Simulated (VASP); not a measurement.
# Au: how does this run end? (energy difference of two geometries)

Au, Im-3m (no. 229), 1 atom in the cell. PBEsol, energy difference of two geometries; PAW potentials Au (PBE set).

INCAR:
```
ALGO     = Normal         # electronic algorithm
EDIFF    = 1E-6           # SCF threshold, eV
ENCUT    = 300            # plane-wave cutoff, eV
GGA      = PS             # functional
GGA_COMPAT= F            
ISIF     = 2              # what is computed and relaxed
ISMEAR   = -5             # smearing method
LASPH    = T              # aspherical terms in the spheres
LCHARG   = F              # write CHGCAR
LREAL    = F              # projectors in reciprocal space
LWAVE    = F              # write WAVECAR
NELM     = 82             # most SCF steps
PREC     = Accurate       # precision mode
SIGMA    = 0.1            # smearing width, eV
```

KPOINTS:
```
Automatic mesh
0
Gamma
  1 1 1
  0 0 0
```

POSCAR:
```
Au
1.0
   -1.6572690000      1.6572690000      1.6572690000
    1.6572690000     -1.6572690000      1.6572690000
    1.6572690000      1.6572690000     -1.6572690000
Au
1
Direct
    0.0000000000      0.0000000000      0.0000000000
```

Commands:
```
cat potpaw_PBE.64/Au/POTCAR > POTCAR
mpirun -np 1 vasp_std > vasp.out
```

## Answer

VASP stops with «IBZKPT: tetrahedron method fails for NKPT<4. NKPT = 1».

Cause: tetrahedra on too few k points. The tetrahedron method (ISMEAR = -5 or -4) interpolates between k points, and needs at least four that differ by symmetry.

k mesh: 1 × 1 × 1 becomes 15 × 15 × 15.

Changes that mend it:
```
- ISMEAR = -5
+ ISMEAR = 1
```

The faulty run was also given a lower NELM, to keep it short.
